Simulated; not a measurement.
A run of the program:

File input.yaml:

```yaml
crystal:
  lattice:
    - [3.536, 0.0, 0.0]
    - [-1.768, 3.0622658278, 0.0]
    - [0.0, 0.0, 6.004]
  atoms:
    - { symbol: Se, position: [0.6666666667, 0.3333333333, 0.7448] }
    - { symbol: Se, position: [0.3333333333, 0.6666666667, 0.2552] }
    - { symbol: Ti, position: [0.0, 0.0, 0.0] }
kpoints:
  mp_grid: { grid: [9, 9, 5] }
  band_path:
    path:
      - [0.0, 0.0, 0.0]
      - [0.5, 0.0, 0.0]
      - [0.3333333333, 0.3333333333, 0.0]
      - [0.0, 0.0, 0.0]
      - [0.0, 0.0, 0.5]
      - [0.5, 0.0, 0.5]
      - [0.3333333333, 0.3333333333, 0.5]
      - [0.0, 0.0, 0.5]
    npoints: 6
scf:
  occupations: { method: fermi_dirac, width: 0.05 }
hamiltonian:
  xc: pbesol
  pseudopotentials: { kind: all_electron, datasets: crystal }
output:
  forces: true
  stress: true
  eigenvalues: true
  elf: true
  volumetric_format: npy
```

Potentials or basis: all-electron PAW datasets made for the crystal.

The run is started by

```sh
$ dft run input.yaml --threads 2 --pin off --max-ram 8192MiB --backend cpu --events-out ev --progress --plain --runs-dir out
```

Hardware: 2 threads of Intel(R) Xeon(R) Processor @ 2.50GHz (Skylake/Cascade Lake) (shared host).

Problem. How long does it take, and how much memory?

Solution. Wall time 48 s on 2 threads of Intel(R) Xeon(R) Processor @ 2.50GHz (Skylake/Cascade Lake), with other jobs on the host, peak memory 0.7 GiB. Counts: scf iterations 11, plane waves 501, k points 50, bands 12.
